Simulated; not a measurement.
## CsBrF6 single point

The input, for the program (plane waves, PAW):

```yaml
crystal:
  lattice:
    - [5.295441, 0.0, 0.0]
    - [-0.599549, 5.261391, 0.0]
    - [-0.599549, -0.671752, 5.218334]
  atoms:
    - { symbol: F, position: [0.0778, 0.8089, 0.7042] }
    - { symbol: F, position: [0.7042, 0.0778, 0.8089] }
    - { symbol: F, position: [0.8089, 0.7042, 0.0778] }
    - { symbol: F, position: [0.9222, 0.1911, 0.2958] }
    - { symbol: F, position: [0.2958, 0.9222, 0.1911] }
    - { symbol: F, position: [0.1911, 0.2958, 0.9222] }
    - { symbol: Cs, position: [0.5, 0.5, 0.5] }
    - { symbol: Br, position: [0.0, 0.0, 0.0] }
  symmetry: { tolerance: 0.0003 }
kpoints:
  mp_grid: { grid: [6, 6, 6], shift: [0, 0, 0] }
  band_path:
    path:
      - [0.0, 0.0, 0.0]
      - [0.5, 0.0, 0.0]
      - [0.5, -0.5, 0.5]
      - [0.39829505, -0.60170495, 0.39829505]
      - [0.39829505, 0.39829505, 0.39829505]
      - [0.0, 0.0, 0.0]
      - [0.5, -0.5, 0.0]
    npoints: 10
magnetization:
  spin_polarized: false
scf:
  occupations: { method: cold, width: 0.1681 }
  lower_state_search: "off"
  max_iter: 200
hamiltonian:
  pseudopotentials: { kind: paw }
  xc: r2scan
total_charge: -2
basis:
  ecutwfc: 500
  fft_grid_basis: typed
output:
  forces: true
  stress: true
  eigenvalues: true
  bader: true
  populations: true
  elf: true
  write_potential: true
  volumetric_format: npy
  dos:
    e_range: [-12, 8]
    de: 0.05
    projected: { site_lists: { Br: [Br], Cs: [Cs], F: [F] } }
checkpoint:
  read: saved_state
```

The saved state is an earlier solution for the same cell, perhaps on another mesh. 

Output (shortened):

```
Free energy (F): -13320.8383 eV
Harris-Foulkes:  -13320.8383 eV  (|F-HF|=5.20e-10)
Internal energy: -13320.7796 eV  (E = F + TS)
E sigma→0 (E₀):  -13320.8187 eV
Entropy (-TS):   -0.0587 eV (-7.342 meV/atom)
Fermi energy:    6.7980 eV
--- Forces (eV/Å), atoms counted from 1 ---
  atom   1  F      1.6911    -2.6492    -4.5797
  atom   2  F     -4.3684     1.2043    -3.2122
  atom   3  F     -2.8236    -4.7184     0.7843
  atom   4  F     -1.6911     2.6492     4.5797
  atom   5  F      4.3684    -1.2043     3.2122
  atom   6  F      2.8236     4.7184    -0.7843
  atom   7  Cs     0.0000     0.0000     0.0000
  atom   8  Br     0.0000     0.0000     0.0000
--- Stress (GPa, compression-positive) ---
       16.6955       0.8308       0.9446
        0.8308      16.8848       1.0583
        0.9446       1.0583      17.1573
  P = ⅓ Tr σ = 16.9125 GPa (169.125 kbar)
--- Bader charges: 8 sites ---
  site symbol  charge [e]  shift [e]
     0      F     -0.7468     0.0014
     1      F     -0.7468     0.0014
     2      F     -0.7468     0.0014
     3      F     -0.7468     0.0014
     4      F     -0.7468     0.0014
     5      F     -0.7468     0.0014
     6     Cs      0.7981     0.0000
     7     Br      1.6827     0.0085
```

Origin: a database entry at a rescaled volume. Caveats: many states at the Fermi level without spin polarisation, so a magnetic state may lie lower; atoms or cell far from equilibrium; charged cell with a uniform background; wide smearing.

Time and hardware: the run behind this (8 atoms in its input) took 1.7 min (wall time) on one thread (processor not recorded). The program was a development build.
